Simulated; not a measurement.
The system is NaNiO2.

```
Ni Na O
1.0
     1.47259    0.85020    5.17285
    -1.47259    0.85020    5.17285
     0.00000   -1.70040    5.17285
Ni Na O
1 1 2
Direct
  0.00000 0.00000 0.00000
  0.50000 0.50000 0.50000
  0.73103 0.73103 0.73103
  0.26897 0.26897 0.26897
```

Measurements of this composition are mostly on another form, of space group No. 12.

Base run:

```yaml
Program: an electronic-structure code
Functional: PBEsol
Potentials_or_basis: built-in PAW
Cutoff: "420 eV (not typed: the program's choice for these potentials)"
k_mesh: 10 × 10 × 10
Occupations: fermi-dirac, width 0.05 eV
Spin: no spin polarisation
```

Its results: band gap on the k mesh none (metal or under the smearing width); pressure -1.4 GPa; largest force 0.375 eV/Å.

Question: The run is repeated on the same cell with these changes: spin from no spin polarisation to collinear spin, random start. What comes out?

Answer: Band gap on the k mesh none (metal or under the smearing width); pressure -1.2 GPa; net moment -1.00 μB per cell; site moments Ni -0.74; Na -0.01; O -0.10 μB; largest force 0.315 eV/Å.

Caveats: semilocal functionals often make such compounds metallic where correlation or magnetic order opens a gap, which also shifts bond lengths; the PAW data sets come from PBE, with cores solved anew for the run's functional, which leaves a small shift of forces and pressure; an odd number of electrons without spin polarisation forces a metal (some runs); a magnetic or distorted state may lie lower (some runs); a cell with one magnetic atom can't hold antiferromagnetic order, which such compounds often take (some runs).

Of two timed runs behind this (PBEsol single point; inputs of 4 atoms), the shorter took 3.9 s of wall time and the longer 11 s, on 2 threads of Arm Neoverse V1. Launch command: `dft run input.yaml --threads 2 --pin off --max-ram 5632MiB --backend cpu --events-out ev --progress --plain --runs-dir out`. The hosts were shared with other jobs. The program was a development build.
